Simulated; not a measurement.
Clean, relaxed (110) surface of Si$_{2}$W, space group I4/mmm (No. 139) (top face towards +c; atoms held fixed, by place in the list: 1, 2, 3, 4, 5, 6):

```yaml
crystal:
  lattice:
    - [4.52902, 0.00000, 0.00000]
    - [-2.26451, 3.90787, 0.00000]
    - [0.00000, 0.00000, 23.79353]
  atoms:
    - { symbol: Si, position: [0.16550, 0.33100, 0.35724] }
    - { symbol: Si, position: [0.83450, 0.66900, 0.35724] }
    - { symbol: W, position: [0.50000, 0.00000, 0.35724] }
    - { symbol: Si, position: [0.66550, 0.33100, 0.45241] }
    - { symbol: Si, position: [0.33450, 0.66900, 0.45241] }
    - { symbol: W, position: [0.00000, 0.00000, 0.45241] }
    - { symbol: Si, position: [0.16601, 0.33203, 0.54825] }
    - { symbol: Si, position: [0.83399, 0.66797, 0.54825] }
    - { symbol: W, position: [0.50000, 0.00000, 0.54623] }
    - { symbol: Si, position: [0.66143, 0.32287, 0.64448] }
    - { symbol: Si, position: [0.33857, 0.67713, 0.64448] }
    - { symbol: W, position: [0.00000, 0.00000, 0.63744] }
```

All numbers below come from an electronic-structure code, DFT PBEsol, scalar-relativistic, plane waves, PAW. Settings: cutoff 420 eV, Γ-centred mesh 7×7×1 on the computed 12-atom cell, Gaussian smearing of 0.10 eV; no spin polarisation. A dipole correction removes the field between periodic images along c.

B (atom) is adsorbed on the top face, one adsorbate per 17.7 Å², and relaxed from 3 starting sites (fractions of a and b). E_ads counts from the clean slab and the free adsorbate (spin-polarised where it has unpaired electrons); negative means bound. Heights count from the highest slab atom after relaxation. Δφ is the top face's. Δp counts per cell along +c. Bonded neighbours lie within 1.25 times the sum of covalent radii (1.35 for H) and, on that scale, within 12 % of the closest. With the adsorbate the cell is lengthened along c to keep the vacuum.

```tsv
start	ends at	E_ads (eV)	height (Å)	shortest contact	Δφ (eV)	Δp (e·Å)
top (Si) at (0.34, 0.68)	(0.50, 0.00), 4 bonded neighbours (Si and W)	-5.07	1.17	B–Si 1.88 Å	+0.65	-0.082
hollow (Si-W-Si) at (0.67, 0.00)	(0.60, 0.00), 3 bonded neighbours (Si and W)	-5.15	1.18	B–Si 1.93 Å	+0.56	-0.069
bridge (Si-W) at (0.67, 0.84)	(0.60, 0.00), 3 bonded neighbours (Si and W)	-5.15	1.18	B–Si 1.92 Å	+0.56	-0.069
```

Among the sites tried, the lowest end comes from the bridge (Si-W) at (0.67, 0.84) start; the hollow (Si-W-Si) at (0.67, 0.00) start ended within 0.02 eV of it, though not always at the same place; other sites may lie lower.

Each end is the local minimum or symmetric point that its start leads to. The slab is only 6.8 Å thick, so the energies aren't converged with thickness.

For at least one of the starts the bottom face's work function also shifts by over 0.1 eV: the slab is too thin to screen the adsorbate, so the work functions aren't converged with thickness.

Wall time of the runs, where recorded: PBEsol cell relaxation (3 atoms), 1.7 min; PBEsol single point, 2.8 min; PBEsol relaxation (4 runs, 12 to 13 atoms), 2.4 to 8 min each. They ran on one thread of various AMD EPYC and Intel Xeon processors (where recorded). Launch command of the longest: `dft run input.yaml --threads 1 --pin off --max-ram 2560MiB --backend cpu --events-out ev --progress --plain --runs-dir out`. This isn't a like-for-like benchmark. Some hosts were shared, and the program was a development build.
